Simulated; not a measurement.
Crystal: HfOs.

```
Os Hf
1.0
     3.23900    0.00000    0.00000
     0.00000    3.23900    0.00000
     0.00000    0.00000    3.23900
Os Hf
1 1
Direct
  0.50000 0.50000 0.50000
  0.00000 0.00000 0.00000
```

| Property | Result |
| --- | --- |
| Program | unnamed code |
| Task | relaxation of cell and atoms |
| Functional | PBE |
| Potentials or basis | all-electron LAPW, scalar-relativistic |
| Basis error allowed | 0.001 eV/atom |
| k mesh | 8 × 8 × 8 |
| Occupations | fermi-dirac, width 0.05 eV |
| Spin | no spin polarisation |
| Hubbard terms | Hf d U = 8 eV, Os d U = 8 eV |

At the start: volume 16.99 Å³/atom.

**Question.** How do energy, volume and symmetry change on relaxing?

**Answer.** Over 6 steps the energy falls by 112.2 meV/atom and the volume is 18.77 Å³/atom (+10.5 %); space group Pm-3m (No. 221, to 0.05 Å).

The path:
```tsv
step	energy change (eV)	largest force (eV/Å)	volume (Å³)
1	0.0000	0.0000	33.98
2	-0.1865	0.0000	39.20
3	-0.2236	0.0000	37.78
4	-0.2245	0.0000	37.52
5	-0.2245	0.0000	37.54
6	-0.2245	0.0000	37.54
```

Final structure:
```xyz
2
Lattice="3.3483 0.0000 0.0000 0.0000 3.3483 0.0000 0.0000 0.0000 3.3483" Properties=species:S:1:pos:R:3 pbc="T T T"
Os    1.6741    1.6741    1.6741
Hf    0.0000    0.0000    0.0000
```

Caveat: U is the effective U less J, on atomic orbitals that reach past the spheres; the U is typed as a test and isn't derived for this compound.

The PBE+U cell relaxation behind this (2 atoms in its input) took 3 min of wall time on one thread of Arm Neoverse N1, with a peak memory of 0.47 GiB. Command: `dft run input.yaml --threads 1 --pin off --max-ram 3072MiB --backend cpu --events-out ev --progress --plain --runs-dir out`. The host was shared, and the program was a development build.
